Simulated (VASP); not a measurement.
# LiPd (P-6m2) in VASP: single point with r2SCAN

Aim: the single point of LiPd with r2SCAN.

All numbers are computed with VASP 6.6.1; they aren't measurements. Logs are shortened: lines on timing, memory, paths and dates and some standing lists are left out, and cuts for length are marked.

### Step 1. The cell of the first run

Symmetry: P-6m2, No. 187, hexagonal system. Conventional cell: a = 2.773 Å, b = 2.773 Å, c = 4.124 Å, α = 90.00°, β = 90.00°, γ = 120.00°. Li (site symmetry -6m2) has 6 Pd at 2.61 Å and 6 Li at 2.77 Å within 3.4 Å. Within 3.4 Å of Pd (site symmetry -6m2) lie 6 Li at 2.61 Å and 6 Pd at 2.77 Å.

### Step 2. Single point, r2SCAN

File POSCAR:

```
LiPd
1.0
    2.7725150603      0.0000000000      0.0000000000
   -1.3862575302      2.4010684746      0.0000000000
    0.0000000000      0.0000000000      4.1239304735
Li Pd
1 1
Direct
    0.0000000000      0.0000000000      0.0000000000
    0.3333333333      0.6666666667      0.5000000000
```

File INCAR.step1:

```
SYSTEM = LiPd
PREC     = Accurate       ! precision mode
ENCUT    = 520            ! plane-wave cutoff, eV
ISMEAR   = 0              ! smearing method
SIGMA    = 0.1            ! smearing width, eV
LREAL    = .False.        ! projectors in reciprocal space
LASPH    = .True.         ! aspherical terms in the spheres
NELM     = 100            ! most SCF steps
NBANDS   = 14             ! bands
GGA      = PE             ! functional
ALGO     = Normal         ! electronic algorithm
EDIFF    = 1E-4           ! SCF threshold, eV
LWAVE    = .True.         ! write WAVECAR
LCHARG   = .False.        ! write CHGCAR
```

File INCAR.step2:

```
SYSTEM = LiPd
PREC     = Accurate       ! precision mode
ENCUT    = 520            ! plane-wave cutoff, eV
EDIFF    = 1E-6           ! SCF threshold, eV
ISMEAR   = 0              ! smearing method
SIGMA    = 0.1            ! smearing width, eV
LREAL    = .False.        ! projectors in reciprocal space
LASPH    = .True.         ! aspherical terms in the spheres
NELM     = 100            ! most SCF steps
ALGO     = Normal         ! electronic algorithm
ISIF     = 2              ! what is computed and relaxed
LWAVE    = .False.        ! write WAVECAR
LCHARG   = .True.         ! write CHGCAR
METAGGA  = R2SCAN         ! meta-GGA
LMIXTAU  = .True.       
LELF     = .True.         ! ELF
LVHAR    = .True.       
NBANDS   = 14             ! bands
ISTART   = 1
```

File KPOINTS:

```
Automatic mesh
0
Gamma
  24 24 14
  0 0 0
```

Potentials or basis: VASP PAW PBE potentials, release 64 (Li_sv, Pd).

Launch:

```bash
$ cat potpaw_PBE.64/Li_sv/POTCAR potpaw_PBE.64/Pd/POTCAR > POTCAR
$ cp INCAR.step1 INCAR
$ mpirun -np 1 vasp_std > vasp.out
$ cp INCAR.step2 INCAR
$ mpirun -np 1 vasp_std > vasp.out
```

OUTCAR:

```text
SYSTEM = LiPd
   PREC = Accurate
   ENCUT = 520
   EDIFF = 1E-6
   ISMEAR = 0
   LREAL = .False.
   LASPH = .True.
   NELM = 100
   ISIF = 2
   METAGGA = R2SCAN
   ISTART = 1

 ion  position               nearest neighbor table
   1  0.000  0.000  0.000-   2 2.61   2 2.61   2 2.61   2 2.61   2 2.61   2 2.61
   2  0.333  0.667  0.500-   1 2.61   1 2.61   1 2.61   1 2.61   1 2.61   1 2.61

  LATTYP: Found a hexagonal cell.
 ALAT       =     2.7725150603
 C/A-ratio  =     1.4874330288

  Lattice vectors:

 A1 = (   2.7725150603,   0.0000000000,   0.0000000000)
 A2 = (  -1.3862575302,   2.4010684746,   0.0000000000)
 A3 = (   0.0000000000,   0.0000000000,   4.1239304735)

Analysis of symmetry for initial positions (statically):
=====================================================================
 Subroutine PRICEL returns:
 Original cell was already a primitive cell.

 Routine SETGRP: Setting up the symmetry group for a
 hexagonal supercell.

 Subroutine GETGRP returns: Found 12 space group operations
 (whereof 12 operations were pure point group operations)
 out of a pool of 24 trial point group operations.

The static configuration has the point symmetry D_3h.

Analysis of symmetry for dynamics (positions and initial velocities):
=====================================================================
 Subroutine PRICEL returns:
 Original cell was already a primitive cell.

 Routine SETGRP: Setting up the symmetry group for a
 hexagonal supercell.

 Subroutine GETGRP returns: Found 12 space group operations
 (whereof 12 operations were pure point group operations)
 out of a pool of 24 trial point group operations.

The dynamic configuration has the point symmetry D_3h.

 Subroutine INISYM returns: Found 12 space group operations
 (whereof 12 operations are pure point group operations),
 and found     1 'primitive' translations

----------------------------------------------------------------------------------------

                                     Primitive cell

  volume of cell :      27.4530

  direct lattice vectors                    reciprocal lattice vectors
     2.772515060  0.000000000  0.000000000     0.360683343  0.208240625  0.000000000
    -1.386257530  2.401068475  0.000000000     0.000000000  0.416481250  0.000000000
     0.000000000  0.000000000  4.123930473     0.000000000  0.000000000  0.242487114

  length of vectors
     2.772515060  2.772515060  4.123930473     0.416481250  0.416481250  0.242487114

  position of ions in fractional coordinates (direct lattice)
     0.000000000  0.000000000  0.000000000
     0.333333333  0.666666667  0.500000000

  ion indices of the primitive-cell ions
   primitive index   ion index
                 1           1
                 2           2

----------------------------------------------------------------------------------------

 KPOINTS: Automatic mesh

Automatic generation of k-mesh.
 Grid dimensions read from file:
 generate k-points for:   24   24   14

 Generating k-lattice:

  Cartesian coordinates                     Fractional coordinates (reciprocal lattice)
     0.015028473  0.008676693  0.000000000     0.041666667  0.000000000  0.000000000
     0.000000000  0.017353385  0.000000000     0.000000000  0.041666667  0.000000000
     0.000000000  0.000000000  0.017320508     0.000000000  0.000000000  0.071428571

  Length of vectors
     0.017353385  0.017353385  0.017320508

  Shift w.r.t. Gamma in fractional coordinates (k-lattice)
     0.000000000  0.000000000  0.000000000

 Subroutine IBZKPT returns following result:
 ===========================================

 Found    488 irreducible k-points:

 Following reciprocal coordinates:
            Coordinates               Weight
  0.000000  0.000000  0.000000      1.000000
  0.041667  0.000000  0.000000      6.000000
  0.083333 -0.000000  0.000000      6.000000
  0.125000  0.000000  0.000000      6.000000
  0.166667  0.000000  0.000000      6.000000
  0.208333  0.000000  0.000000      6.000000
[... 16 lines left out ...]
  0.416667  0.041667  0.000000     12.000000
  0.458333  0.041667  0.000000     12.000000
 [... further k-points ...]
   k-points           NKPTS =    488   k-points in BZ     NKDIM =    488   number of bands    NBANDS=     14
   number of dos      NEDOS =    301   number of ions     NIONS =      2
   total plane-waves  NPLWV =  18432
   dimension x,y,z NGX =    24 NGY =   24 NGZ =   32
   dimension x,y,z NGXF=    48 NGYF=   48 NGZF=   64
   ions per type =               1   1
   NGX,Y,Z   is equivalent  to a cutoff of  14.39, 14.39, 12.90 a.u.
   NGXF,Y,Z  is equivalent  to a cutoff of  28.78, 28.78, 25.80 a.u.
 SYSTEM =  LiPd
   PREC   = accura    normal or accurate (medium, high low for compatibility)
   ISTART =      1    job   : 0-new  1-cont  2-samecut
   ICHARG =      0    charge: 1-file 2-atom 10-const
   ISPIN  =      1    spin polarized calculation?
   LNONCOLLINEAR =      F non collinear calculations
   LSORBIT =      F    spin-orbit coupling
   LASPH  =      T    aspherical Exc in radial PAW
   ENCUT  =  520.0 eV  38.22 Ry    6.18 a.u.   5.16  5.16  7.67*2*pi/ulx,y,z
   NELM   =    100;   NELMIN=  2; NELMDL=  0     # of ELM steps
   EDIFF  = 0.1E-05   stopping-criterion for ELM
   LREAL  =      F    real-space projection
   EDIFFG = 0.1E-04   stopping-criterion for IOM
   NSW    =      0    number of steps for IOM
   IBRION =     -1    ionic relax: 0-MD 1-quasi-New 2-CG
   NFREE  =      0    steps in history (QN), initial steepest desc. (CG)
   ISIF   =      2    stress and relaxation
   ISYM   =      2    0-nonsym 1-usesym 2-fastsym
   POTIM  = 0.5000    time-step for ionic-motion
   TEBEG  =    0.0;   TEEND  =   0.0 temperature during run
   PSTRESS=    0.0 pullay stress
   NELECT =      13.0000    total number of electrons
   NUPDOWN=      -1.0000    fix difference up-down
   EMIN   =  10.00;   EMAX   =-10.00  energy-range for DOS
   EFERMI =   0.00;   METHOD = LEGACY
   ISMEAR =     0;   SIGMA  =   0.10  broadening in eV -4-tet -1-fermi 0-gaus
   EFERMI_NEDOS =   21; number of points for ismear=-14 and -15
   IALGO  =     38    algorithm
   IMIX   =      4    mixing-type and parameters
     AMIX     =   0.40;   BMIX     =  1.00
     AMIX_MAG =   1.60;   BMIX_MAG =  1.00
  volume/ion in A,a.u.               =      13.73        92.63
  Fermi-wavevector in a.u.,A,eV,Ry     =   1.276025  2.411339 22.153564  1.628241
  Thomas-Fermi vector in A             =   2.408705
   LORBIT       =      0    0 simple, 1 ext, 2 COOP (PROOUT), +10 PAW based schemes
   METAGGA = R2SCAN    functional components
   LHFCALC =     F    Hartree Fock is set to
   AEXX    =    0.0000 exact exchange contribution
   IVDW    =     0    specifies the selected vdW correction
   LEPSILON=     F    determine dielectric tensor
   LRPA    =     F    only Hartree local field effects (RPA)
 non-spin polarized calculation
 Gauss-broadening in eV      SIGMA  =   0.10
  energy-cutoff  :      520.00
  volume of cell :       27.45
 maximum number of plane-waves:       752
 NGX is ok and might be reduce to    24
   NGX = 11   NGY = 11   NGZ = 15

 number of electron      13.0000005 magnetization

 Free energy of the ion-electron system (eV)
  ---------------------------------------------------
  ext. energy  EPLUGINS =         0.00000000
  ---------------------------------------------------
  free energy    TOTEN  =       -26.19527617 eV

  energy without entropy =      -26.19251729  energy(sigma->0) =      -26.19389673

 E-fermi :   6.1469     XC(G=0): -11.6249

 val. band max:        6.1419347160   @ k =   0.4167   0.0000   0.1429
 cond. band min:       6.1518469542   @ k =   0.2917   0.0833   0.5000
 fundamental gap:      0.0099122382
 Fermi energy:         6.1469194266

 k-point     1 :       0.0000    0.0000    0.0000
  band No.  band energies     occupation
      1     -41.2418      2.00000
      2       0.0306      2.00000
      3       2.0951      2.00000
      4       3.5110      2.00000
      5       3.5110      2.00000
      6       4.9788      2.00000
      7       4.9788      2.00000
      8       7.4976      0.00000
      9      14.4985      0.00000
     10      23.9096      0.00000
     11      23.9104      0.00000
     12      24.4492      0.00000
     13      27.1449      0.00000
     14      27.1450      0.00000

 k-point     2 :       0.0417    0.0000    0.0000
  band No.  band energies     occupation
      1     -41.2411      2.00000
      2       0.0854      2.00000
      3       2.1139      2.00000
      4       3.4846      2.00000
      5       3.5476      2.00000
      6       4.8591      2.00000
      7       4.9700      2.00000
      8       7.6571      0.00000
      9      14.4944      0.00000
     10      23.4632      0.00000
     11      23.5996      0.00000
     12      24.4952      0.00000
     13      27.2002      0.00000
     14      27.5268      0.00000

 k-point     3 :       0.0833   -0.0000    0.0000
  band No.  band energies     occupation
      1     -41.2393      2.00000
      2       0.2463      2.00000
      3       2.1691      2.00000
      4       3.4118      2.00000
      5       3.6559      2.00000
      6       4.5670      2.00000
      7       4.9442      2.00000
      8       8.0686      0.00000
      9      14.4811      0.00000
     10      22.4078      0.00000
     11      22.9198      0.00000
     12      24.6058      0.00000
     13      27.3800      0.00000
     14      28.4155      0.00000
[... 324 lines left out ...]
 k-point    23 :       0.4167    0.0417    0.0000
  band No.  band energies     occupation
      1     -41.2062      2.00000
      2       1.4581      2.00000
      3       2.3003      2.00000
      4       3.0701      2.00000
      5       4.4652      2.00000
      6       5.7040      2.00000
      7       6.7332      0.00000
      8      10.7368      0.00000
      9      14.1547      0.00000
     10      16.4543      0.00000
     11      18.0487      0.00000
     12      19.3282      0.00000
     13      21.2304      0.00000
     14      26.6055      0.00000

 k-point    24 :       0.4583    0.0417    0.0000
  band No.  band energies     occupation
      1     -41.2050      2.00000
      2       1.4200      2.00000
      3       2.2482      2.00000
      4       3.1291      2.00000
      5       4.4481      2.00000
      6       5.8882      1.99975
      7       7.1956      0.00000
      8      10.1502      0.00000
      9      14.5727      0.00000
     10      16.5351      0.00000
     11      17.9364      0.00000
     12      18.8533      0.00000
     13      20.8037      0.00000
     14      26.4259      0.00000

 [... further k-points ...]

------------------------ aborting loop because EDIFF is reached ----------------------------------------

  FORCE on cell =-STRESS in cart. coord.  units (eV):
  Direction    XX          YY          ZZ          XY          YZ          ZX
  --------------------------------------------------------------------------------------
  -------------------------------------------------------------------------------------
  Total       -0.0108266     -0.0108266     -0.0141486      0.0000000      0.0000000      0.0000000
  in kB       -0.6318464     -0.6318464     -0.8257202      0.0000000      0.0000000      0.0000000
  external PRESSURE =      -0.6964710 kB  Pullay stress =       0.0000000 kB

 VOLUME and BASIS-vectors are now :
 -----------------------------------------------------------------------------
  energy-cutoff  :      520.00
  volume of cell :       27.45
      direct lattice vectors                 reciprocal lattice vectors
     2.772515060  0.000000000  0.000000000     0.360683343  0.208240625  0.000000000
    -1.386257530  2.401068475  0.000000000     0.000000000  0.416481250  0.000000000
     0.000000000  0.000000000  4.123930473     0.000000000  0.000000000  0.242487114

 POSITION                                       TOTAL-FORCE (eV/Angst)
 -----------------------------------------------------------------------------------
      0.00000      0.00000      0.00000        -0.000000     -0.000000      0.000000
     -0.00000      1.60071      2.06197         0.000000      0.000000      0.000000
 -----------------------------------------------------------------------------------
    total drift:                                0.000000     -0.000000     -0.000000

  FREE ENERGIE OF THE ION-ELECTRON SYSTEM (eV)
  ---------------------------------------------------
  free  energy   TOTEN  =       -26.1952761703 eV

  energy  without entropy=      -26.1925172928  energy(sigma->0) =      -26.19389673
```

It took 7.1 min on 1 thread of AMD EPYC 9R45 (Zen 5), shared host; peak memory 0.28 GiB.

What came out:

* Free energy: -26.1953 eV
* Band gap on the k mesh: zero (an odd number of electrons rules out a gap without spin polarisation)

Caveat: the cutoff is under 1.25 times the usual one of these potentials, so pressure, stress and relaxed cells hold a basis-set (Pulay) error; the PAW data sets were made with another functional, which shifts forces and pressure a little.
